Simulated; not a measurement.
# SbPt: a line through a two-coordinate scan

One line of a two-coordinate grid on SbPt (P6_3/mmc, No. 194; 4 atoms in the cell): volume per atom is varied, at total spin moment of the cell, held fixed = 0.3 μB.

Computed with an electronic-structure code (DFT PBE, scalar-relativistic, plane waves, PAW, unless a step's input says otherwise).

56 further runs of the same task are left out: 56 set aside as unsound or not needed.

### Step 1. Starting point

Symmetry: P6_3/mmc, No. 194, hexagonal system. Conventional cell: a = 4.228 Å, b = 4.228 Å, c = 5.547 Å, α = 90.00°, β = 90.00°, γ = 120.00°. Around Sb (site symmetry -6m2) lie 6 Pt at 2.81 Å. Around Pt (site symmetry -3m) lie 2 Pt at 2.77 Å and 6 Sb at 2.81 Å.

Structure file:

```cif
data_structure
_symmetry_space_group_name_H-M 'P6_3/mmc'
_symmetry_Int_Tables_number 194
_cell_length_a 4.2275
_cell_length_b 4.2275
_cell_length_c 5.5473
_cell_angle_alpha 90.000
_cell_angle_beta 90.000
_cell_angle_gamma 120.000
_cell_volume 85.86
loop_
_atom_site_label
_atom_site_type_symbol
_atom_site_symmetry_multiplicity
_atom_site_Wyckoff_symbol
_atom_site_fract_x
_atom_site_fract_y
_atom_site_fract_z
_atom_site_occupancy
Sb1 Sb 2 c 0.33333 0.66667 0.25000 1
Pt1 Pt 2 a 0.00000 0.00000 0.00000 1
```

It is the result of an earlier relaxation at this level (volume 21.46 Å³/atom; gap on the mesh: none (metal)).

### Step 2. What is varied

The energy is mapped over volume and a fixed ferromagnetic moment.

First coordinate, volume per atom: 9 values from 18.89 to 24.04 Å³. Second coordinate, total spin moment of the cell, held fixed: 11 values from 0.0 to 1.0 μB.

Nothing else is relaxed (shape and fractional coordinates fixed). Points are written as (first, second).

### Step 3. Grid point (18.89 Å³, 0.3 μB)

File input.yaml:

```yaml
crystal:
  lattice:
    - [4.0511698669, 0.0, 0.0]
    - [-2.0255849335, 3.5084160198, 0.0]
    - [0.0, 0.0, 5.3159075432]
  atoms:
    - { symbol: Sb, position: [0.3333333333, 0.6666666667, 0.25] }
    - { symbol: Sb, position: [0.6666666667, 0.3333333333, 0.75] }
    - { symbol: Pt, position: [0.0, 0.0, 0.0], spin: 0.15 }
    - { symbol: Pt, position: [0.0, 0.0, 0.5], spin: 0.15 }
basis:
  ecutwfc: 420
kpoints:
  mp_grid: { grid: [12, 12, 8] }
hamiltonian:
  xc: pbe
scf:
  occupations: { method: gaussian, width: 0.15 }
  lower_state_search: "off"
output:
  forces: true
  stress: true
  eigenvalues: true
  populations: true
magnetization:
  spin_polarized: true
  initial_magnetization: 0.3
  spin_locking: { lock_magnetization: hard }
```

Launch:

```sh
$ dft run input.yaml --threads 4 --pin off --max-ram 8192MiB --backend cpu --events-out ev --progress --plain --runs-dir out
```

Log, cut to the lines that bear on the results:

```text
Warning: output.stress: scf.convergence.dr2_threshold = 1e-7 eV (the SCF's general default) is looser than the 4e-10 eV advised for a printed stress (1e-10 eV for each atom of the cell: 4). What an SCF threshold leaves in a stress goes as its square root, and in the free energy as the [...]
Warning: RAYON_NUM_THREADS=4 ignored (pool sized by the plan → 4); use --threads N
[...]
Pseudopotentials: kind: paw
Pseudopotential: Sb, paw, valence charge 15, recommended cutoff 420 eV (normal), Sb.paw
Pseudopotential: Pt, paw, valence charge 18, recommended cutoff 420 eV (normal), Pt.paw
Functional definition: PBE
[...]
Crystal: 4 atoms, lattice volume = 75.556 Å³
Basis set: ecut = 420 eV, 1457 PW (Γ), exchange–correlation on 60×60×72 points (8 copies of the dense FFT grid, shifted against one another)
Bands: 40, of which v1, the nominal top of the filled ones, is band 33 counted from 1 (32 counted from 0)
Symmetry: 24 space group operations
Space group: P63/mmc (ITA 194), of the structure as read, at distance tolerance 4.2e-5 Å
Magnetic group: BNS 194.263 (UNI 1493), of the structure as read, at distance tolerance 4.2e-5 Å
k-points: 95 of 1152
[...]
Starting moments: Σ|m| = 0.3 μB on 2 of 4 sites
[...]
SCF iter   1: F=—  HF=-38016.417344 eV  |F-HF|=—  |Δ(HF+E_count)|=         —  Δρ=3.01e-2 (↑3.01e-2 ↓2.69e-2)  dr2=2.07e0  dr2_m=7.34e-3  M=0.300 μB ∫|m|=0.300 μB  β_m=0.30  ethr=3.10e-3  ⟨swp⟩=6.4  Hψ=29063  notcnv=0
[...]
spin=Collinear: Kerker preconditioning applied to the charge; magnetization (m = ρ↑ − ρ↓) channel mixes plain (no charge-response kernel on spin).
[...]
SCF iter   9: F=-38015.974527 eV  HF=-38015.974527 eV  |F-HF|=1.62e-9  |Δ(HF+E_count)|=   3.59e-8  Δρ=1.81e-6 (↑1.81e-6 ↓1.66e-6)  dr2=6.09e-9  dr2_m=3.43e-11  M=0.300 μB ∫|m|=0.300 μB  ethr=1.52e-10  ⟨swp⟩=9.1  Hψ=31217  notcnv=0
[...]
SCF converged after 9 iterations
Stability checked in part: among states of this total moment the steps that led to this state did not find it unstable. No probe was made; neither looks for a lower state of another moment (fixed_total_moment; see scf.lower_state_search)
Magnetization: 0.3000 μB (33.1500 up, 32.8500 down)
Absolute magnetization: 0.3001 μB (∫|ρ↑−ρ↓|, with the PAW one-centre terms)
Spin contamination: 0.0000 ħ² per cell (⟨S²⟩ above its minimum at these occupations)
Per-site moments (μB) at R_I (Å): [(0.037781150003381204, 1.1096816337195052), (0.03778115000338119, 1.1096816337195052), (0.06875399544780056, 1.096405930785), (0.06875399544780061, 1.096405930785)]
Free energy (F): -38015.974527 eV
[...]
E sigma→0 (E₀):  -38015.964403 eV
Entropy (-TS):   -0.020249 eV (-5.062 meV/atom)
Fermi energy:    18.487263 (↑ 18.648960, ↓ 18.325567) eV
[...]
--- Forces (eV/Å), atoms counted from 1 ---
  atom   1  Sb    -0.00000000     0.00000000     0.00000000
  atom   2  Sb     0.00000000    -0.00000000    -0.00000000
  atom   3  Pt     0.00000000    -0.00000000     0.00000000
  atom   4  Pt     0.00000000     0.00000000     0.00000000
[...]
--- Stress (GPa, compression-positive) ---
       21.063690       0.000000       0.000000
        0.000000      21.063690       0.000000
        0.000000       0.000000      24.243936
  P = ⅓ Tr σ = 22.1238 GPa (221.238 kbar)
--- Band table (eV; the first three rows and the last of 190) ---
[...]
--- Löwdin populations: 4 sites ---
  site symbol       q [e]    m [muB]
     0     Sb     14.9520     0.0864
     1     Sb     14.9520     0.0864
     2     Pt     17.8596     0.0582
     3     Pt     17.8596     0.0582
  spilling = 0.005708 (of n_electrons = 66.000000)
```

Wall time 7.2 s (4 threads of Arm Neoverse V2, shared host); peak memory 0.67 GiB.

### Step 4. Grid point (19.53 Å³, 0.3 μB)

input.yaml: that of step 3 with these lines changed.

```diff
@@ -2,5 +2,5 @@
   lattice:
-    - [4.0511698669, 0.0, 0.0]
-    - [-2.0255849335, 3.5084160198, 0.0]
-    - [0.0, 0.0, 5.3159075432]
+    - [4.0966964119, 0.0, 0.0]
+    - [-2.048348206, 3.5478431643, 0.0]
+    - [0.0, 0.0, 5.3756470535]
   atoms:
```

Launch:

```sh
$ dft run input.yaml --threads 4 --pin off --max-ram 8192MiB --backend cpu --events-out ev --progress --plain --runs-dir out
```

Log, cut to the lines that bear on the results:

```text
Warning: output.stress: scf.convergence.dr2_threshold = 1e-7 eV (the SCF's general default) is looser than the 4e-10 eV advised for a printed stress (1e-10 eV for each atom of the cell: 4). What an SCF threshold leaves in a stress goes as its square root, and in the free energy as the [...]
Warning: RAYON_NUM_THREADS=4 ignored (pool sized by the plan → 4); use --threads N
[...]
Pseudopotentials: kind: paw
Pseudopotential: Sb, paw, valence charge 15, recommended cutoff 420 eV (normal), Sb.paw
Pseudopotential: Pt, paw, valence charge 18, recommended cutoff 420 eV (normal), Pt.paw
Functional definition: PBE
[...]
Crystal: 4 atoms, lattice volume = 78.132 Å³
Basis set: ecut = 420 eV, 1553 PW (Γ), exchange–correlation on 60×60×72 points (8 copies of the dense FFT grid, shifted against one another)
Bands: 40, of which v1, the nominal top of the filled ones, is band 33 counted from 1 (32 counted from 0)
Symmetry: 24 space group operations
Space group: P63/mmc (ITA 194), of the structure as read, at distance tolerance 4.3e-5 Å
[...]
Per-site moments (μB) at R_I (Å): [(0.03735543504110708, 1.1221520984211573), (0.037355435041107145, 1.1221520984211575), (0.07000548583377307, 1.108727204784375), (0.07000548583377302, 1.108727204784375)]
Free energy (F): -38016.271596 eV
[...]
E sigma→0 (E₀):  -38016.261243 eV
Entropy (-TS):   -0.020706 eV (-5.176 meV/atom)
Fermi energy:    17.659414 (↑ 17.814252, ↓ 17.504577) eV
[...]
--- Forces (eV/Å), atoms counted from 1 ---
  atom   1  Sb    -0.00000000     0.00000000     0.00000000
  atom   2  Sb     0.00000000     0.00000000     0.00000000
  atom   3  Pt     0.00000000     0.00000000    -0.00000000
  atom   4  Pt     0.00000000    -0.00000000     0.00000000
[...]
--- Stress (GPa, compression-positive) ---
       14.320656      -0.000000       0.000000
       -0.000000      14.320656       0.000000
        0.000000       0.000000      16.493788
  P = ⅓ Tr σ = 15.0450 GPa (150.450 kbar)
--- Band table (eV; the first three rows and the last of 190) ---
[...]
--- Löwdin populations: 4 sites ---
  site symbol       q [e]    m [muB]
     0     Sb     14.9530     0.0851
     1     Sb     14.9530     0.0851
     2     Pt     17.8633     0.0597
     3     Pt     17.8633     0.0597
  spilling = 0.005565 (of n_electrons = 66.000000)
```

Run time: 7.7 s. Hardware: 4 threads of Arm Neoverse V2, shared host; peak memory 0.68 GiB.

### Step 5. The run at (20.18 Å³, 0.3 μB)

input.yaml: that of step 4 with these lines changed.

```diff
@@ -2,5 +2,5 @@
   lattice:
-    - [4.0966964119, 0.0, 0.0]
-    - [-2.048348206, 3.5478431643, 0.0]
-    - [0.0, 0.0, 5.3756470535]
+    - [4.1412329687, 0.0, 0.0]
+    - [-2.0706164844, 3.5864129539, 0.0]
+    - [0.0, 0.0, 5.4340875105]
   atoms:
```

Launch:

```sh
$ dft run input.yaml --threads 4 --pin off --max-ram 8192MiB --backend cpu --events-out ev --progress --plain --runs-dir out
```

Log, cut to the lines that bear on the results:

```text
[...]
SCF converged after 9 iterations
Stability checked in part: among states of this total moment the steps that led to this state did not find it unstable. No probe was made; neither looks for a lower state of another moment (fixed_total_moment; see scf.lower_state_search)
Magnetization: 0.3000 μB (33.1500 up, 32.8500 down)
Absolute magnetization: 0.3001 μB (∫|ρ↑−ρ↓|, with the PAW one-centre terms)
Spin contamination: 0.0000 ħ² per cell (⟨S²⟩ above its minimum at these occupations)
Per-site moments (μB) at R_I (Å): [(0.03702653879435511, 1.1343513891813408), (0.03702653879435502, 1.1343513891813408), (0.0710512108518745, 1.120780549040625), (0.0710512108518745, 1.120780549040625)]
Free energy (F): -38016.464685 eV
[...]
E sigma→0 (E₀):  -38016.454296 eV
Entropy (-TS):   -0.020777 eV (-5.194 meV/atom)
Fermi energy:    16.886684 (↑ 17.033606, ↓ 16.739762) eV
[...]
--- Forces (eV/Å), atoms counted from 1 ---
  atom   1  Sb    -0.00000000    -0.00000000     0.00000000
  atom   2  Sb     0.00000000     0.00000000     0.00000000
  atom   3  Pt    -0.00000000     0.00000000     0.00000000
  atom   4  Pt    -0.00000000     0.00000000     0.00000000
[...]
--- Stress (GPa, compression-positive) ---
        8.698355       0.000000       0.000000
        0.000000       8.698355       0.000000
        0.000000       0.000000      10.058229
  P = ⅓ Tr σ = 9.1516 GPa (91.516 kbar)
--- Band table (eV; the first three rows and the last of 190) ---
[...]
--- Löwdin populations: 4 sites ---
  site symbol       q [e]    m [muB]
     0     Sb     14.9533     0.0840
     1     Sb     14.9533     0.0840
     2     Pt     17.8676     0.0609
     3     Pt     17.8676     0.0609
  spilling = 0.005426 (of n_electrons = 66.000000)
```

Run time: 8.6 s. Hardware: 4 threads of Arm Neoverse V2, shared host; peak memory 0.7 GiB.

### Step 6. Grid point (20.82 Å³, 0.3 μB)

input.yaml: that of step 5 with these lines changed.

```diff
@@ -2,5 +2,5 @@
   lattice:
-    - [4.1412329687, 0.0, 0.0]
-    - [-2.0706164844, 3.5864129539, 0.0]
-    - [0.0, 0.0, 5.4340875105]
+    - [4.184831662, 0.0, 0.0]
+    - [-2.092415831, 3.6241705299, 0.0]
+    - [0.0, 0.0, 5.4912973117]
   atoms:
```

Launch:

```sh
$ dft run input.yaml --threads 4 --pin off --max-ram 8192MiB --backend cpu --events-out ev --progress --plain --runs-dir out
```

Log, cut to the lines that bear on the results:

```text
Warning: output.stress: scf.convergence.dr2_threshold = 1e-7 eV (the SCF's general default) is looser than the 4e-10 eV advised for a printed stress (1e-10 eV for each atom of the cell: 4). What an SCF threshold leaves in a stress goes as its square root, and in the free energy as the [...]
Warning: RAYON_NUM_THREADS=4 ignored (pool sized by the plan → 4); use --threads N
[...]
Pseudopotentials: kind: paw
Pseudopotential: Sb, paw, valence charge 15, recommended cutoff 420 eV (normal), Sb.paw
Pseudopotential: Pt, paw, valence charge 18, recommended cutoff 420 eV (normal), Pt.paw
Functional definition: PBE
[...]
Crystal: 4 atoms, lattice volume = 83.284 Å³
Basis set: ecut = 420 eV, 1597 PW (Γ), exchange–correlation on 60×60×80 points (8 copies of the dense FFT grid, shifted against one another)
Bands: 40, of which v1, the nominal top of the filled ones, is band 33 counted from 1 (32 counted from 0)
Symmetry: 24 space group operations
Space group: P63/mmc (ITA 194), of the structure as read, at distance tolerance 4.4e-5 Å
[...]
Per-site moments (μB) at R_I (Å): [(0.036886109700276275, 1.1462937838030767), (0.036886109700276476, 1.1462937838030767), (0.07179773018423304, 1.132580070538125), (0.0717977301842331, 1.132580070538125)]
Free energy (F): -38016.571134 eV
[...]
E sigma→0 (E₀):  -38016.560674 eV
Entropy (-TS):   -0.020920 eV (-5.230 meV/atom)
Fermi energy:    16.164630 (↑ 16.303105, ↓ 16.026156) eV
[...]
--- Forces (eV/Å), atoms counted from 1 ---
  atom   1  Sb    -0.00000000    -0.00000000     0.00000000
  atom   2  Sb     0.00000000     0.00000000     0.00000000
  atom   3  Pt    -0.00000000     0.00000000     0.00000000
  atom   4  Pt    -0.00000000     0.00000000     0.00000000
[...]
--- Stress (GPa, compression-positive) ---
        4.003420      -0.000000       0.000000
        0.000000       4.003420       0.000000
        0.000000       0.000000       4.708138
  P = ⅓ Tr σ = 4.2383 GPa (42.383 kbar)
--- Band table (eV; the first three rows and the last of 190) ---
[...]
--- Löwdin populations: 4 sites ---
  site symbol       q [e]    m [muB]
     0     Sb     14.9531     0.0832
     1     Sb     14.9531     0.0832
     2     Pt     17.8723     0.0619
     3     Pt     17.8723     0.0619
  spilling = 0.005291 (of n_electrons = 66.000000)
```

It took 8.9 s on 4 threads of Arm Neoverse V2, shared host; peak memory 0.71 GiB.

### Step 7. Grid point (21.46 Å³, 0.3 μB)

input.yaml: that of step 6 with these lines changed.

```diff
@@ -2,5 +2,5 @@
   lattice:
-    - [4.184831662, 0.0, 0.0]
-    - [-2.092415831, 3.6241705299, 0.0]
-    - [0.0, 0.0, 5.4912973117]
+    - [4.227531294, 0.0, 0.0]
+    - [-2.113765647, 3.6611494959, 0.0]
+    - [0.0, 0.0, 5.5473273729]
   atoms:
```

Launch:

```sh
$ dft run input.yaml --threads 4 --pin off --max-ram 8192MiB --backend cpu --events-out ev --progress --plain --runs-dir out
```

Log, cut to the lines that bear on the results:

```text
[...]
SCF converged after 9 iterations
Stability checked in part: among states of this total moment the steps that led to this state did not find it unstable. No probe was made; neither looks for a lower state of another moment (fixed_total_moment; see scf.lower_state_search)
Magnetization: 0.3000 μB (33.1500 up, 32.8500 down)
Absolute magnetization: 0.3001 μB (∫|ρ↑−ρ↓|, with the PAW one-centre terms)
Spin contamination: 0.0000 ħ² per cell (⟨S²⟩ above its minimum at these occupations)
Per-site moments (μB) at R_I (Å): [(0.0369053902819412, 1.1579899108277698), (0.03690539028194115, 1.1579899108277698), (0.07224099601363305, 1.1441362706606248), (0.07224099601363304, 1.1441362706606248)]
Free energy (F): -38016.605354 eV
[...]
E sigma→0 (E₀):  -38016.594703 eV
Entropy (-TS):   -0.021301 eV (-5.325 meV/atom)
Fermi energy:    15.488554 (↑ 15.619226, ↓ 15.357883) eV
[...]
--- Forces (eV/Å), atoms counted from 1 ---
  atom   1  Sb    -0.00000000     0.00000000     0.00000000
  atom   2  Sb     0.00000000     0.00000000     0.00000000
  atom   3  Pt    -0.00000000     0.00000000     0.00000000
  atom   4  Pt     0.00000000    -0.00000000    -0.00000000
[...]
--- Stress (GPa, compression-positive) ---
        0.082713      -0.000000       0.000000
        0.000000       0.082713       0.000000
        0.000000       0.000000       0.262649
  P = ⅓ Tr σ = 0.1427 GPa (1.427 kbar)
--- Band table (eV; the first three rows and the last of 190) ---
[...]
--- Löwdin populations: 4 sites ---
  site symbol       q [e]    m [muB]
     0     Sb     14.9524     0.0827
     1     Sb     14.9524     0.0827
     2     Pt     17.8774     0.0625
     3     Pt     17.8774     0.0625
  spilling = 0.005159 (of n_electrons = 66.000000)
```

Run time: 9 s. Hardware: 4 threads of Arm Neoverse V2, shared host; peak memory 0.72 GiB.

### Step 8. Grid point (22.11 Å³, 0.3 μB)

input.yaml: that of step 7 with these lines changed.

```diff
@@ -2,5 +2,5 @@
   lattice:
-    - [4.227531294, 0.0, 0.0]
-    - [-2.113765647, 3.6611494959, 0.0]
-    - [0.0, 0.0, 5.5473273729]
+    - [4.2694031355, 0.0, 0.0]
+    - [-2.1347015678, 3.6974115744, 0.0]
+    - [0.0, 0.0, 5.6022712152]
   atoms:
```

Launch:

```sh
$ dft run input.yaml --threads 4 --pin off --max-ram 8192MiB --backend cpu --events-out ev --progress --plain --runs-dir out
```

Log, cut to the lines that bear on the results:

```text
[...]
SCF converged after 9 iterations
Stability checked in part: among states of this total moment the steps that led to this state did not find it unstable. No probe was made; neither looks for a lower state of another moment (fixed_total_moment; see scf.lower_state_search)
Magnetization: 0.3000 μB (33.1500 up, 32.8500 down)
Absolute magnetization: 0.3001 μB (∫|ρ↑−ρ↓|, with the PAW one-centre terms)
Spin contamination: 0.0000 ħ² per cell (⟨S²⟩ above its minimum at these occupations)
Per-site moments (μB) at R_I (Å): [(0.03702283508614812, 1.1694592925244716), (0.037022835086148065, 1.1694592925244716), (0.0724631627324364, 1.155468438135), (0.07246316273243641, 1.155468438135)]
Free energy (F): -38016.579375 eV
[...]
E sigma→0 (E₀):  -38016.568411 eV
Entropy (-TS):   -0.021926 eV (-5.482 meV/atom)
Fermi energy:    14.853562 (↑ 14.977677, ↓ 14.729448) eV
[...]
--- Forces (eV/Å), atoms counted from 1 ---
  atom   1  Sb    -0.00000000     0.00000000     0.00000000
  atom   2  Sb     0.00000000    -0.00000000     0.00000000
  atom   3  Pt     0.00000000    -0.00000000    -0.00000000
  atom   4  Pt    -0.00000000    -0.00000000     0.00000000
[...]
--- Stress (GPa, compression-positive) ---
       -3.192718      -0.000000       0.000000
       -0.000000      -3.192718       0.000000
        0.000000       0.000000      -3.427552
  P = ⅓ Tr σ = -3.2710 GPa (-32.710 kbar)
--- Band table (eV; the first three rows and the last of 190) ---
[...]
--- Löwdin populations: 4 sites ---
  site symbol       q [e]    m [muB]
     0     Sb     14.9513     0.0823
     1     Sb     14.9513     0.0823
     2     Pt     17.8827     0.0630
     3     Pt     17.8827     0.0630
  spilling = 0.005031 (of n_electrons = 66.000000)
```

Wall time 11 s (4 threads of Arm Neoverse V2, shared host); peak memory 0.72 GiB.

### Step 9. Grid point (24.04 Å³, 0.3 μB)

input.yaml: that of step 8 with these lines changed.

```diff
@@ -2,5 +2,5 @@
   lattice:
-    - [4.2694031355, 0.0, 0.0]
-    - [-2.1347015678, 3.6974115744, 0.0]
-    - [0.0, 0.0, 5.6022712152]
+    - [4.390307851, 0.0, 0.0]
+    - [-2.1951539255, 3.8021181294, 0.0]
+    - [0.0, 0.0, 5.7609212619]
   atoms:
```

Launch:

```sh
$ dft run input.yaml --threads 4 --pin off --max-ram 8192MiB --backend cpu --events-out ev --progress --plain --runs-dir out
```

Log, cut to the lines that bear on the results:

```text
[...]
SCF converged after 9 iterations
Stability checked in part: among states of this total moment the steps that led to this state did not find it unstable. No probe was made; neither looks for a lower state of another moment (fixed_total_moment; see scf.lower_state_search)
Magnetization: 0.3000 μB (33.1500 up, 32.8500 down)
Absolute magnetization: 0.3002 μB (∫|ρ↑−ρ↓|, with the PAW one-centre terms)
Spin contamination: 0.0000 ħ² per cell (⟨S²⟩ above its minimum at these occupations)
Per-site moments (μB) at R_I (Å): [(0.03760962051604005, 1.2025770699987102), (0.03760962051604015, 1.2025770699987102), (0.07258970121210329, 1.188190010266875), (0.07258970121210327, 1.188190010266875)]
Free energy (F): -38016.233234 eV
[...]
E sigma→0 (E₀):  -38016.220810 eV
Entropy (-TS):   -0.024847 eV (-6.212 meV/atom)
Fermi energy:    13.160378 (↑ 13.271248, ↓ 13.049508) eV
[...]
--- Forces (eV/Å), atoms counted from 1 ---
  atom   1  Sb     0.00000000     0.00000000     0.00000000
  atom   2  Sb    -0.00000000    -0.00000000     0.00000000
  atom   3  Pt     0.00000000     0.00000000     0.00000000
  atom   4  Pt     0.00000000     0.00000000    -0.00000000
[...]
--- Stress (GPa, compression-positive) ---
      -10.081993       0.000000       0.000000
        0.000000     -10.081993       0.000000
        0.000000       0.000000     -11.077395
  P = ⅓ Tr σ = -10.4138 GPa (-104.138 kbar)
--- Band table (eV; the first three rows and the last of 190) ---
[...]
--- Löwdin populations: 4 sites ---
  site symbol       q [e]    m [muB]
     0     Sb     14.9466     0.0819
     1     Sb     14.9466     0.0819
     2     Pt     17.8996     0.0637
     3     Pt     17.8996     0.0637
  spilling = 0.004662 (of n_electrons = 66.000000)
```

It took 11 s on 4 threads of Arm Neoverse V2, shared host; peak memory 0.77 GiB.

### Step 10. What came out

```
volume per atom (Å³)  step  energy (meV/atom)  pressure (GPa)
               18.89     3                158            22.1
               19.53     4                 83            15.0
               20.18     5                 35             9.2
               20.82     6                  9             4.2
               21.46     7                  0             0.1
               22.11     8                  6            −3.3
               22.75     –                 26            −6.1
               23.40     –                 55            −8.5
               24.04     9                 93           −10.4
```

Energies count from the lowest point of the line. Rows without a step come from runs not printed here or follow by symmetry.

The lowest point of the line is at 21.46 Å³. A parabola through the lowest point and its two neighbours puts the minimum at 21.509 Å³, with a curvature of about 36 meV/atom per (Å³)². The well is lopsided: two grid steps out, the energy rises by 35 meV/atom towards smaller values and 26 meV/atom towards larger ones. The highest point computed, at 18.89 Å³, lies 158 meV/atom above the lowest. This is one cut through a surface in two coordinates; the map's lowest point lies off it. The runs treat Pt, Sb without spin-orbit coupling.
